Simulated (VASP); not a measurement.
Input of a VASP 6.6.1 run:

Contents of INCAR:

```
PREC = Accurate
ENCUT = 520
EDIFF = 1E-7
ISMEAR = 0
SIGMA = 0.1
LREAL = F
LASPH = T
NELM = 60
ALGO = Normal
ISIF = 2
LWAVE = F
LCHARG = F
LDIPOL = T
IDIPOL = 3
DIPOL = 0.5 0.5 0.500
GGA = PE
IVDW = 12
NBANDS = 26
```

The input KPOINTS:

```
Automatic mesh
0
Gamma
  15 15 1
```

The input POSCAR:

```
YCl
1.0
    3.6876373172      0.0000000000      0.0000000000
   -1.8438186586      3.1935875966      0.0000000000
    0.0000000000      0.0000000000     38.6695889373
Cl Y
2 2
Direct
    0.0000000000      0.0000000000      0.4177375464
    0.0000000000      0.0000000000      0.5822624536
    0.3333333333      0.6666666667      0.4634346472
    0.6666666667      0.3333333333      0.5365653528
```

Potentials or basis: VASP PAW PBE potentials, release 64 (Cl, Y_sv).

The run is started by

```sh
$ cat potpaw_PBE.64/Cl/POTCAR potpaw_PBE.64/Y_sv/POTCAR > POTCAR
$ mpirun -np 1 vasp_std > vasp.out
```

(1) Predict the band gap on the k mesh.

(2) What does it give for the dispersion energy per atom?

## Answers

(1) none (metal or under the smearing width).

(2) -0.214 eV.

Run time: the PBE+D3(BJ) single point behind this (4 atoms in its input) needed 9.9 min (wall time) on one MPI rank of Intel Xeon 6975P-C (Granite Rapids). The host was shared, so the time is rough.
